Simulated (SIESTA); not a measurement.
Crystal: SbAs.

```
Sb As
1.0
     2.03271    1.17359    3.71659
    -2.03271    1.17359    3.71659
     0.00000   -2.34718    3.71659
Sb As
1 1
Direct
  0.77090 0.77090 0.77090
  0.22910 0.22910 0.22910
```

The cell is a database's computed one.

Base run:

| Item | Value |
| --- | --- |
| Program | SIESTA 5.4.2 |
| Functional | PBEsol |
| Potentials or basis | PseudoDojo 0.4 standard (PBEsol files) |
| Basis | DZP (energy shift 0.003 Ry; two zetas on semicore shells) |
| Grid cutoff | 500 Ry |
| Energy shift | 0.003 Ry |
| k mesh | 8 × 8 × 8 |
| Occupations | fermi-dirac, width 0.05 eV |
| Spin | no spin polarisation |

Its results: band gap on the k mesh none (metal or under the smearing width); pressure -0.5 GPa; largest force 0.429 eV/Å.

Task: The run is repeated on the same cell with these changes: functional from PBEsol to LDA; potentials or basis from PseudoDojo 0.4 standard (PBEsol files) to PseudoDojo 0.4 standard (LDA files). What comes out?

Result: Band gap on the k mesh none (metal or under the smearing width); pressure -1.9 GPa; largest force 0.336 eV/Å.

Caveats: the basis of atomic orbitals isn't converged, which shifts pressures, moduli and gaps.

Not every run made on this cell is shown here.

Wall times with 2 atoms in the input: LDA band structure, 85 s; PBEsol band structure, 88 s. They ran on one thread of Intel Xeon at 2.5 GHz (Skylake/Cascade Lake). Launch command: `siesta SbAs.fdf > SbAs.out 2>&1`. The times give a sense of scale, and aren't a controlled comparison. The hosts were shared with other jobs, which can slow a run.
